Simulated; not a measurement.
GdCdPd: reading a single point

```
CELL_PARAMETERS angstrom
7.56189 0.00000 0.00000
-3.78094 6.54879 0.00000
0.00000 0.00000 3.90741
ATOMIC_POSITIONS crystal
Gd 0.59347 0.00000 0.00000
Gd 0.40653 0.40653 0.00000
Gd 0.00000 0.59347 0.00000
Pd 0.00000 0.00000 0.00000
Pd 0.66670 0.33330 0.50000
Pd 0.33330 0.66670 0.50000
Cd 0.25365 0.00000 0.50000
Cd 0.74635 0.74635 0.50000
Cd 0.00000 0.25365 0.50000
```

Level: PBE, collinear spin; 420 eV; 4×4×6 Γ-centred mesh; fermi-dirac occupations (width 0.0108 eV); the program, fixed geometry.

Magnetic state (reached from a saved solution, and it need not be the lowest): Gd1 up, Gd2 down, Gd3 up.

**Charges.** Bader charges in e: Gd +1.41, Cd -0.24, Pd -1.31 to -0.91. In the mean Gd gives up most and Pd takes most.
**Forces.** The largest is on Cd7 (and as large on other atoms): 0.12 eV/Å, components (0.12, 0.01, 0.00). It makes 134° with the line to a nearest neighbour, Pd4 at 2.74 Å.
**Moments.** Gd1 +7.05, Gd2 -7.03, Gd3 +7.05 μB of spin moment in Bader basins; net size 7.20 μB a cell.
**At the Fermi level.** It is a metal, with about 6.7 states/eV a cell as the mean within 0.25 eV of the Fermi level.
**Formation energy.** -0.68 eV an atom against the elements' usual phases (free molecules for gases, crystals otherwise, with no correction for O₂ or N₂), so it is bound against them; other compounds may still compete. Relaxing would lower it.

Origin: a database entry at a rescaled volume. Caveats: f shells without a U or exact exchange are poorly placed.

Timing: the run behind this (9 atoms in its input) needed 46 s (wall time) on 2 threads (processor not recorded). The program was a development build.
